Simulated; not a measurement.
Input and command of a calculation (plane waves; scalar-relativistic PAW potentials unless the input names others):

```yaml
crystal:
  lattice:
    - [3.3065390895, 0.0, 0.0]
    - [0.0, 3.3065390895, 0.0]
    - [0.0, 0.0, 3.3065390895]
  atoms:
    - { symbol: Ti, position: [0.0, 0.0, 0.0] }
    - { symbol: Ti, position: [0.5, 0.5, 0.5] }
basis:
  ecutwfc: 420
kpoints:
  mp_grid: { grid: [16, 16, 16] }
hamiltonian:
  xc: pbesol
  pseudopotentials: { kind: nc }
scf:
  occupations: { method: gaussian, width: 0.1 }
  max_iter: 60
output:
  forces: true
  eigenvalues: true
  stress: true
magnetization:
  spin_polarized: true
  spin_orbit: true
```

```bash
dft run input.yaml --threads 1 --pin off --max-ram 2560MiB --backend cpu --events-out ev --progress --plain --runs-dir out
```

**Question.** Will this input run?

**Answer.** The program refuses it, because of spin-orbit coupling on scalar files and without noncollinear: true (magnetization: not typed → {"spin_polarized": true, "spin_orbit": true}; hamiltonian.pseudopotentials: not typed → {"kind": "nc"}). Without those keys it is accepted.

Abridged log:
```
Error: 2 input errors — fix all and re-run
  1. inconsistent input (magnetization.spin_orbit, magnetization.noncollinear): true requires noncollinear: true — spin–orbit coupling acts on 2-spinor wavefunctions; set both flags
  2. inconsistent input (magnetization.spin_orbit, hamiltonian.pseudopotentials.kind): true requires a fully-relativistic hamiltonian.pseudopotentials.kind (nc_fr or paw_fr), or kind: all_electron without datasets and paw, which then solves Dirac's equation on LAPW. paw_fr resolves this project's PAW files (source: dft) by j as it reads them
```